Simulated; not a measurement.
CsH:

```xyz
2
Lattice="0.0000 3.1880 3.1880 3.1880 0.0000 3.1880 3.1880 3.1880 0.0000" Properties=species:S:1:pos:R:3 pbc="T T T"
Cs    0.0000    0.0000    0.0000
H     3.1880    3.1880    3.1880
```

Base run:

| Quantity | Value |
| --- | --- |
| Program | unnamed code |
| Functional | r2SCAN |
| Potentials or basis | all-electron LAPW, scalar-relativistic |
| Cutoff | 100 eV (chosen from the basis error) |
| Basis error allowed | 0.001 eV/atom |
| k mesh | 7 × 7 × 7 |
| Occupations | fermi-dirac, width 0.05 eV |
| Spin | no spin polarisation |

Its results: band gap on the k mesh 2.91 eV, direct; pressure 0.0 GPa.

**Question.** The run is repeated on the same cell with these changes: functional from r2SCAN to LDA. What comes out?

**Answer.** Band gap on the k mesh 2.23 eV, direct; pressure -1.3 GPa.

r2SCAN gives the wider gap, since meta-GGAs in the generalised Kohn-Sham scheme recover part of the derivative discontinuity.

Caveats: spin-orbit coupling is left out, which moves the levels of the heavy elements; the mesh misses the band edges, which the band path finds closer together.

Wall-clock times with 2 atoms in the input: LDA band structure, 3.6 s; r2SCAN band structure, 4.8 s. They ran on one thread of Arm Neoverse V2. This isn't a like-for-like benchmark. The hosts were shared with other jobs. The program was a development build.
